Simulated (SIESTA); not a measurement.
The system is TaC.

```xyz
2
Lattice="0.0000 2.2230 2.2230 2.2230 0.0000 2.2230 2.2230 2.2230 0.0000" Properties=species:S:1:pos:R:3 pbc="T T T"
Ta    0.0000    0.0000    0.0000
C     2.2230    2.2230    2.2230
```

Base run:

| Quantity | Value |
| --- | --- |
| Program | SIESTA 5.4.2 |
| Functional | PBEsol |
| Potentials or basis | PseudoDojo 0.4 standard (PBEsol files) |
| Basis | DZP (energy shift 0.003 Ry; two zetas on semicore shells) |
| Grid cutoff | 800 Ry |
| Energy shift | 0.003 Ry |
| k mesh | 10 × 10 × 10 |
| Occupations | fermi-dirac, width 0.05 eV |
| Spin | no spin polarisation |

Its results: band gap on the k mesh none (metal or under the smearing width); pressure 2.4 GPa.

**Question.** The run is repeated on the same cell with these changes: functional from PBEsol to LDA; potentials or basis from PseudoDojo 0.4 standard (PBEsol files) to PseudoDojo 0.4 standard (LDA files). What comes out?

**Answer.** Band gap on the k mesh none (metal or under the smearing width); pressure -4.8 GPa.

Caveats: short orbitals over semicore shells can move pressures by several GPa; spin-orbit coupling is left out, which moves the levels of the heavy elements; the basis of atomic orbitals isn't converged, which shifts pressures, moduli and gaps.

Wall time of the runs with 2 atoms in the input: LDA band structure, 76 s; PBEsol band structure, 77 s. They ran on one thread of Arm Neoverse V1. Launch command of the longer: `siesta TaC.fdf > TaC.out 2>&1`. The times give a sense of scale, and aren't a controlled comparison. The hosts were shared with other jobs, which can slow a run.
